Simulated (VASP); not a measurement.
# ZrO₂: forms and broadenings of the independent-particle spectrum

ZrO₂, Fm-3m (no. 225), 3 atoms in the cell. PBE, independent-particle dielectric function; PAW potentials Zr_sv, O (PBE set).

## Input

INCAR.step1:
```
SYSTEM = ZrO2
  PREC = Accurate
  ENCUT = 460
  ISMEAR = 0
  SIGMA = 0.02
  EDIFF = 1E-8
  LASPH = .True.
  KPAR = 4
  LWAVE = .False.
  LCHARG = .False.
  LEPSILON = .True.
```

INCAR.step2, as INCAR.step1 but for:
```
- LWAVE = .False.
- LEPSILON = .True.
+ LWAVE = .True.
+ NBANDS = 52
```

INCAR.step3, as INCAR.step2 but for:
```
- EDIFF = 1E-8
- LWAVE = .True.
+ EDIFF = 1E-7
+ LWAVE = .False.
+ LOPTICS = .True.
+ NEDOS = 2000
+ CSHIFT = 0.1
+ ALGO = None
+ NELM = 1
+ ISTART = 1
```

INCAR.step4, as INCAR.step3 but for:
```
+ LNABLA = .True.
```

INCAR.step5, as INCAR.step4 but for:
```
- LNABLA = .True.
+ LPEAD = .True.
+ IPEAD = 2
```

INCAR.step6, as INCAR.step5 but for:
```
- IPEAD = 2
+ IPEAD = 3
```

INCAR.step7 changes the same tag again: IPEAD = 4.

INCAR.step8, as INCAR.step7 but for:
```
- CSHIFT = 0.1
- LPEAD = .True.
- IPEAD = 4
+ CSHIFT = 0.3
```

INCAR.step9, as INCAR.step8 but for:
```
- CSHIFT = 0.3
+ CSHIFT = 0.01
```

INCAR.step10 changes the same tag again: CSHIFT = 0.03.

INCAR.step11, as INCAR.step10 but for:
```
- ISMEAR = 0
- CSHIFT = 0.03
+ ISMEAR = -5
+ CSHIFT = 0.1
```

INCAR.step12, as INCAR.step11 but for:
```
- ISMEAR = -5
- SIGMA = 0.02
+ ISMEAR = 0
+ SIGMA = 0.2
```

INCAR.step13, as INCAR.step12 but for:
```
- SIGMA = 0.2
+ SIGMA = 0.02
+ OMEGAMAX = 12
```

INCAR.step14, as INCAR.step13 but for:
```
- OMEGAMAX = 12
+ OMEGAMAX = 60
```

KPOINTS:
```
k-points
0
Gamma
  10 10 10
```

POSCAR:
```
ZrO2
1.0
    0.0000000000      2.5450727058      2.5450727058
    2.5450727058      0.0000000000      2.5450727058
    2.5450727058      2.5450727058      0.0000000000
Zr O
1 2
Direct
    0.0000000000      0.0000000000      0.0000000000
    0.7500000000      0.7500000000      0.7500000000
    0.2500000000      0.2500000000      0.2500000000
```

Commands (each step's output is kept before the next begins):
```
cat potpaw_PBE.64/Zr_sv/POTCAR potpaw_PBE.64/O/POTCAR > POTCAR
cp INCAR.step1 INCAR
mpirun -np 4 vasp_std > vasp.out
rm WAVECAR CHG
cp INCAR.step2 INCAR
mpirun -np 4 vasp_std > vasp.out
cp INCAR.step3 INCAR
mpirun -np 4 vasp_std > vasp.out
cp INCAR.step4 INCAR
mpirun -np 4 vasp_std > vasp.out
cp INCAR.step5 INCAR
mpirun -np 4 vasp_std > vasp.out
cp INCAR.step6 INCAR
mpirun -np 4 vasp_std > vasp.out
cp INCAR.step7 INCAR
mpirun -np 4 vasp_std > vasp.out
cp INCAR.step8 INCAR
mpirun -np 4 vasp_std > vasp.out
cp INCAR.step9 INCAR
mpirun -np 4 vasp_std > vasp.out
cp INCAR.step10 INCAR
mpirun -np 4 vasp_std > vasp.out
cp INCAR.step11 INCAR
mpirun -np 4 vasp_std > vasp.out
cp INCAR.step12 INCAR
mpirun -np 4 vasp_std > vasp.out
cp INCAR.step13 INCAR
mpirun -np 4 vasp_std > vasp.out
cp INCAR.step14 INCAR
mpirun -np 4 vasp_std > vasp.out
```

## Result

- Direct gap on the mesh (eV): 3.80
- Gap on the mesh (eV): 3.35
- Bands: 52

One ground state, settings moved in the last step alone:

| Settings | ε at zero frequency | Mean energy of the absorption, weighted by Im ε (eV) | Time (s) |
|---|---|---|---|
| longitudinal form, CSHIFT 0.1 | 5.89 | 9.09 | 3 |
| transversal form (LNABLA) | 5.48 | 9.14 | 4 |
| finite differences (LPEAD), order 2 | 5.87 | 9.11 | 10 |
| finite differences (LPEAD), order 3 | 5.89 | 9.09 | 12 |
| finite differences (LPEAD), order 4 | 5.89 | 9.09 | 16 |
| CSHIFT 0.3 | 5.89 | 9.15 | 4 |
| CSHIFT 0.01 | 5.89 | 9.08 | 5 |
| CSHIFT 0.03 | 5.89 | 9.08 | 5 |
| tetrahedron method | 5.88 | 9.09 | 4 |
| SIGMA 0.2 | 5.90 | 9.09 | 4 |
| OMEGAMAX 12, which cuts the spectrum short | 5.04 | – | 4 |
| OMEGAMAX 60 | 5.89 | 9.09 | 4 |

The mean energy covers the spectrum up to 20 eV.

On the same mesh, density-functional perturbation theory with local fields gives ε = 5.79.

Limits: The 10×10×10 mesh is coarse for a spectrum: peaks stand apart that a denser mesh merges.

VASP 6.6.1 took 424 s on 4 cores (Intel Xeon Platinum 8259CL @ 2.50GHz (Skylake/Cascade Lake)), a shared host.
